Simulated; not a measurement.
# WO2: do energies and stresses tell the same story?

Theory: DFT PBE+U, scalar-relativistic, plane waves, PAW.

Cutoff 420 eV; k points 6×6×8 on the computed 6-atom cell (Γ-centred); Gaussian smearing, width 0.02 eV; U_eff W 6.20 eV on the d shells (Löwdin-orthogonalised atomic orbitals); collinear spin from starting moments 1.14 1.14 0 0 0 0 μB.

Relaxed cell: P4_2/mnm, a = 4.723 Å, b = 4.723 Å, c = 3.265 Å, α = 90.00°, β = 90.00°, γ = 90.00°, 6 atoms in the primitive cell. Whether it is the stable form of this composition wasn't checked.

Energies at zero smearing and pressures from the stress tensor, at volumes with shape and atoms relaxed:
```tsv
V (Å³/atom)	E − E(first) (meV/atom)	P (GPa)
11.048	0.00	26.45
11.413	-48.15	16.23
11.777	-74.83	7.48
12.141	-83.11	0.00
12.505	-75.66	-6.39
12.869	-54.84	-11.82
13.355	-9.62	-17.82
```

Check P = −dE/dV between neighbouring volumes, and get the bulk modulus from the pressures alone.

With 1 eV/Å³ = 160.2 GPa:
| middle V (Å³/atom) | −ΔE/ΔV (GPa) | mean P (GPa) |
| --- | --- | --- |
| 11.230 | 21.181 | 21.337 |
| 11.595 | 11.736 | 11.853 |
| 11.959 | 3.643 | 3.740 |
| 12.323 | -3.276 | -3.193 |
| 12.687 | -9.160 | -9.104 |
| 13.112 | -14.920 | -14.819 |

The two differ by 0.16 GPa at most. The mean of two end pressures misses the average over a step by about ΔV² P″/12, up to 0.13 GPa here; with that taken off 0.03 GPa remains, from the finite cutoff, the mesh or the relaxation's tolerance. Around V = 12.141 Å³/atom, the two neighbours give B = −V ΔP/ΔV = 12.141 × 13.87 / 0.728 = 231.1 GPa, against B0 = 229.4 GPa from the Birch–Murnaghan fit of the energies.

The state reached may not be the lowest one. Spin-orbit coupling is left out, which matters for the bands of heavy elements.

Only this magnetic start was tried.

Cost: 8 runs of about 11 core-minutes in all, on Intel Xeon Platinum 8488C (Sapphire Rapids) (shared hosts).

Energies and stresses do tell the same story: the mean pressure lies above the energy slope in every interval, as expected for a pressure curve that flattens on expansion. That flattening reflects short-range repulsion, which fades quickly as the ions move apart, so the lattice is stiffer in compression than in tension. The agreement supports the numerical consistency of the equation of state, not the realism of the structure.

On that point the cell departs from what is known. WO2 normally adopts a monoclinic distortion of rutile, in which tungsten atoms pair along the chains through overlap of their d orbitals. Here the chain spacing equals c, 3.265 Å, too long for strong metal–metal bonding, and a cell with one tungsten per chain repeat cannot pair at all. The large U probably adds to the expansion by favouring localised d electrons over bonding ones. The bulk modulus of about 230 GPa therefore belongs to this unpaired rutile state and shouldn't be carried over to the monoclinic phase.
